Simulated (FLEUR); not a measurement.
# CdTe (F-43m) in FLEUR: notebook, part 2 of 2

FLEUR MaX-R8.1 (later development tree). Earlier steps stand in the parts before.

## (4) Equation of state, PBE, 31.60 Å³/atom (volume scaled by 0.96)

Changes to inp.xml since step 3:

```diff
@@ -24,3 +24,3 @@
       <xi:include xmlns:xi="http://www.w3.org/2001/XInclude" href="sym.xml"> </xi:include>
-      <bulkLattice scale="0.9795861087">
+      <bulkLattice scale="0.9864848297">
          <bravaisMatrix>
```

Started as:

```
> inpgen -f crystal.txt -profile fast
> # inp.xml edited to the form shown
> fleur_MPI
```

Wall time 72 s (1 thread of Arm Neoverse V1, shared host); peak memory 0.11 GiB.

Results (log left out):

* Free energy: -337227.7239 eV
* Band gap on the k mesh: 1.00 eV, direct
* Valence electrons inside the program's atomic spheres: Te 18.85; Cd 18.46 (radii Te 2.23, Cd 2.48 bohr)

Caveat: the plane-wave cutoff is short for the semicore states, which can make moduli rough; spin-orbit coupling is left out, which moves the levels of the heavy elements.

## (5) Equation of state, PBE, 32.92 Å³/atom

Changes to inp.xml since step 4:

```diff
@@ -24,3 +24,3 @@
       <xi:include xmlns:xi="http://www.w3.org/2001/XInclude" href="sym.xml"> </xi:include>
-      <bulkLattice scale="0.9864848297">
+      <bulkLattice scale="1.0000000000">
          <bravaisMatrix>
```

Started as:

```
> inpgen -f crystal.txt -profile fast
> # inp.xml edited to the form shown
> fleur_MPI
```

Run time: 72 s. Hardware: 1 thread of Arm Neoverse V1, shared host; peak memory 0.12 GiB.

It converged, with:

```yaml
Free_energy: -337227.8138 eV
Band_gap_on_the_k_mesh: 0.87 eV, direct
Valence_electrons_inside_the_program's_atomic_spheres: Te 18.83; Cd 18.43 (radii Te 2.23, Cd 2.48 bohr)
```

Caveat: the plane-wave cutoff is short for the semicore states, which can make moduli rough; spin-orbit coupling is left out, which moves the levels of the heavy elements.

## (6) Equation of state, PBE, 34.24 Å³/atom (volume scaled by 1.04)

Changes to inp.xml since step 5:

```diff
@@ -24,3 +24,3 @@
       <xi:include xmlns:xi="http://www.w3.org/2001/XInclude" href="sym.xml"> </xi:include>
-      <bulkLattice scale="1.0000000000">
+      <bulkLattice scale="1.0131594038">
          <bravaisMatrix>
```

Potentials or basis: all-electron, FLAPW.

Started as:

```
> inpgen -f crystal.txt -profile fast
> # inp.xml edited to the form shown
> fleur_MPI
```

Run time: 78 s. Hardware: 1 thread of Arm Neoverse V1, shared host; peak memory 0.12 GiB.

It converged, with:

* Free energy: -337227.8689 eV
* Band gap on the k mesh: 0.75 eV, direct
* Valence electrons inside the program's atomic spheres: Te 18.81; Cd 18.39 (radii Te 2.23, Cd 2.48 bohr)

Caveat: the plane-wave cutoff is short for the semicore states, which can make moduli rough; spin-orbit coupling is left out, which moves the levels of the heavy elements.

## (7) Equation of state, PBE, 34.90 Å³/atom (volume scaled by 1.06)

Changes to inp.xml since step 6:

```diff
@@ -24,3 +24,3 @@
       <xi:include xmlns:xi="http://www.w3.org/2001/XInclude" href="sym.xml"> </xi:include>
-      <bulkLattice scale="1.0131594038">
+      <bulkLattice scale="1.0196128224">
          <bravaisMatrix>
```

Started as:

```
> inpgen -f crystal.txt -profile fast
> # inp.xml edited to the form shown
> fleur_MPI
```

It took 80 s on 1 thread of Arm Neoverse V1, shared host; peak memory 0.12 GiB.

The run converged. Its results:

```
Free energy                                           : -337227.8844 eV
Band gap on the k mesh                                : 0.69 eV, direct
Valence electrons inside the program's atomic spheres : Te 18.80; Cd 18.38 (radii Te 2.23, Cd 2.48 bohr)
```

Caveat: the plane-wave cutoff is short for the semicore states, which can make moduli rough; spin-orbit coupling is left out, which moves the levels of the heavy elements.

## (8) Equation of state, PBE

No new run: the results of the series are fitted here.

What came out:

- Equilibrium volume: 36.22 Å³/atom (rough: see the caveat)
- Bulk modulus: 38 GPa (rough)

Energy against volume, from the lowest point:
```csv
volume (Å³/atom),energy (meV/atom)
30.947,110.86
31.605,80.25
32.922,35.29
34.239,7.72
34.897,0.00
```

Caveat: small basis for a fit; the minimum lies near or beyond the end of the volumes run; the plane-wave cutoff is short for the semicore states, which can make moduli rough.

## (9) Against experiment

Step 2. Measured gap of CdTe: 1.607 eV (0 K; a printed reference work, data compilation). This calculation gives 0.87 eV (-0.74 eV). Spin-orbit coupling on Cd, Te is left out. The value is that of PBE, without temperature or zero-point motion. Semilocal functionals fall short of measured gaps as a rule.
